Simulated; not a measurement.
**LaScO3 — ¹⁷O NMR of the central transition**

Cell: an entry of the Crystallography Open Database (COD), ions relaxed with PBE at fixed cell.

Space group Pnma (No. 62); a = 5.7907, b = 8.0945, c = 5.6803 Å.

| site | Wyckoff | site symmetry | x | y | z |
| --- | --- | --- | --- | --- | --- |
| La | 4c | .m. | 0.9553 | 0.2500 | 0.0110 |
| Sc | 4b | -1 | 0.5000 | 0.0000 | 0.0000 |
| O9 | 8d | 1 | 0.2967 | 0.9468 | 0.7035 |
| O17 | 4c | .m. | 0.5336 | 0.2500 | 0.8997 |

One atom of each set is listed.

All values are calculated (DFT, PBE, plane waves and PAW, scalar-relativistic, 420 eV cutoff, Γ-centred 4×3×4 k-points, Fermi–Dirac smearing 0.02 eV), not measured.

¹⁷O has I = 5/2 and Q = -25.58 mb (Pyykkö 2018); at 14.1 T its Larmor frequency is ν₀ = 81.4 MHz. Only the quadrupole interaction is simulated: positions count from each site's isotropic chemical shift, and J coupling is left out, as are shift anisotropy and dipolar coupling, which fast spinning averages.

Q: What does the ¹⁷O spectrum (fast magic-angle spinning) show for each site?

A: 

```
site                                                    first shell  C_Q (MHz)     η  P_Q (MHz)  δ_QIS (ppm)  breadth (kHz)
  O9  2 Sc at 2.10–2.12 Å, 1 La at 2.41 Å; also 2 La at 2.70–2.89 Å      -1.20  0.23       1.21        -1.32          0.245
 O17                            2 Sc at 2.11 Å, 2 La at 2.38–2.52 Å     -0.521  0.26      0.527       -0.251         0.0466
```

δ_QIS = −(ν_Q²/30ν₀²)[I(I+1) − 3/4](1 + η²/3) × 10⁶ ppm with ν_Q = 3|C_Q|/[2I(2I−1)]; it falls as 1/B₀² in ppm, and the breadth as 1/B₀ in kHz.

At O9 V_zz stands upright on the plane through its three neighbours (within 8°).

Without spin–orbit coupling (the program notes it for La) the gradients can shift by some per cent, and by up to a factor of two, as the program warns.

Time and hardware: the run behind this (20 atoms in its input) took 76 s of wall time on one thread of Intel Xeon 6975P-C (Granite Rapids). Command: `dft run input.yaml --threads 1 --pin off --max-ram 3072MiB --backend cpu --events-out ev --progress --plain --runs-dir out`. The host was shared, so the time is rough. The program was a development build.
